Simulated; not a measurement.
VO₂

Method: r²SCAN, scalar-relativistic; collinear spin; PAW, 500 eV, 6×6×10 k-mesh, Gaussian smearing of 0.05 eV. The datasets are the program's generated set soft_2.

```yaml
crystal:
  lattice:
    - [4.54107, 0.00000, 0.00000]
    - [0.00000, 4.54107, 0.00000]
    - [0.00000, 0.00000, 2.83026]
  atoms:
    - { symbol: V, position: [0.00000, 0.00000, 0.00000] }
    - { symbol: V, position: [0.50000, 0.50000, 0.50000] }
    - { symbol: O, position: [0.30046, 0.30046, 0.00000] }
    - { symbol: O, position: [0.19954, 0.80046, 0.50000] }
    - { symbol: O, position: [0.69954, 0.69954, 0.00000] }
    - { symbol: O, position: [0.80046, 0.19954, 0.50000] }
```

The chain of runs began from a measured cell (COD), expanded in volume.

Magnetic state: ferromagnetic, site spin moments V 0.89; O -0.08 μB.

The cell is relaxed to zero pressure at this level.

The cell has space group P4_2/mnm (read at 0.01 Å). In it the stress is -0.05, -0.05, -0.04, 0.00, 0.00, 0.00 GPa and the largest force component 0.000 eV/Å. Each change below starts from this cell, without further relaxation. Stress is in GPa, positive in compression, in the order xx, yy, zz, yz, xz, xy; energies are counted from the cell above and are free energies with the smearing's entropy, which match forces and stress in a metal.

Question: One atom was moved along a Cartesian axis, and these forces appeared. Which atom, and about how far?
| atom | Fx (eV/Å) | Fy | Fz |
| --- | --- | --- | --- |
| V1 | 0.107 | 0.107 | -0.122 |
| V2 | -0.461 | -0.461 | 0.046 |
| O3 | 0.070 | 0.070 | 0.570 |
| O4 | -0.115 | 0.060 | 0.387 |
| O5 | 0.339 | 0.339 | -1.268 |
| O6 | 0.060 | -0.115 | 0.387 |

Answer: Atom 5 (O) is moved by 0.20 Å along z; the energy changes by 117.2 meV per cell.

Question: What stress follows from an engineering strain of -1 % in yz, atoms carried along?

Answer: -0.03, -0.02, -0.02, 1.43, 0.00, 0.00 GPa; the energy changes by 2.6 meV per cell.
```tsv
atom	Fx (eV/Å)	Fy	Fz
V1	0.000	0.000	0.000
V2	0.000	0.000	0.000
O3	0.001	0.001	-0.028
O4	-0.001	0.001	-0.028
O5	-0.001	-0.001	0.028
O6	0.001	-0.001	0.028
```
The change of the stress over the strain gives a clamped-atom stiffness of about 143 GPa for this component.
In a harmonic crystal the energy would rise by V(½Cε² − σ₀ε), with σ₀ the stress of the unstrained cell, = 2.6 meV, which matches.

Question: All atoms and the cell are disturbed at random:
```xyz
6
Lattice="4.5340 0.0478 -0.0211 0.0478 4.5405 -0.0158 -0.0131 -0.0098 2.8017" Properties=species:S:1:pos:R:3 pbc="T T T"
V     0.0209   -0.0518    0.0441
V     2.2768    2.3289    1.3127
O     1.3804    1.3924    0.0025
O     0.9730    3.6356    1.4568
O     3.1516    3.2442   -0.0692
O     3.6320    0.9065    1.3636
```
Give the energy change, the stress and the forces.

Answer: 191.6 meV per cell; stress 4.47, 3.22, 8.06, 2.15, 0.85, -5.02 GPa. Spin moments: V 0.91, 0.80; O -0.07, -0.08 μB.
```tsv
atom	Fx (eV/Å)	Fy	Fz
V1	-0.857	1.396	-0.391
V2	0.291	-1.376	0.064
O3	-0.051	-0.108	-0.096
O4	-0.356	-0.040	-0.374
O5	0.830	-0.184	0.443
O6	0.144	0.312	0.354
```

The run wasn't fully tested for a lower electronic state. Site moments are of spin, integrated over atomic spheres. Compounds of this kind are often insulators, Mott or charge-transfer ones with an open 3d shell, so the metal found may come from the functional, which lacks a U or exact exchange, or from the structure.

The V moment of 0.89 μB fits V⁴⁺ with one 3d electron in the t2g shell, and the small opposite moment on O reflects V–O covalency. Ferromagnetic order is not what rutile VO₂ shows: the real phase is a paramagnetic metal, and the static order probably reflects the functional's strong exchange splitting and the lack of fluctuating moments.

The displaced oxygen shows clear anharmonicity. It lies in a mirror plane normal to z, so a harmonic lattice would give it no in-plane force, yet 0.339 eV/Å appears along x and y, directed away from the V2 chain, while V2 recoils the other way. The shortened V–O bond repels more strongly than the lengthened one attracts.

Under yz shear the oxygens feel forces while V feels none by symmetry, so internal relaxation would lower the stiffness below 143 GPa. Because the cell repeats after a single V–V spacing along c, these runs can't test the V–V pairing of the low-temperature insulating phase.

Timing: 4 timed runs behind this (inputs of 6 atoms) took 44 s to 2 min of wall time each, on 4 threads of Arm Neoverse V1. Launch command: `dft run input.yaml --threads 4 --pin off --max-ram 7168MiB --backend cpu --events-out ev --progress --plain --runs-dir out`. The hosts were shared, and the program was a development build.
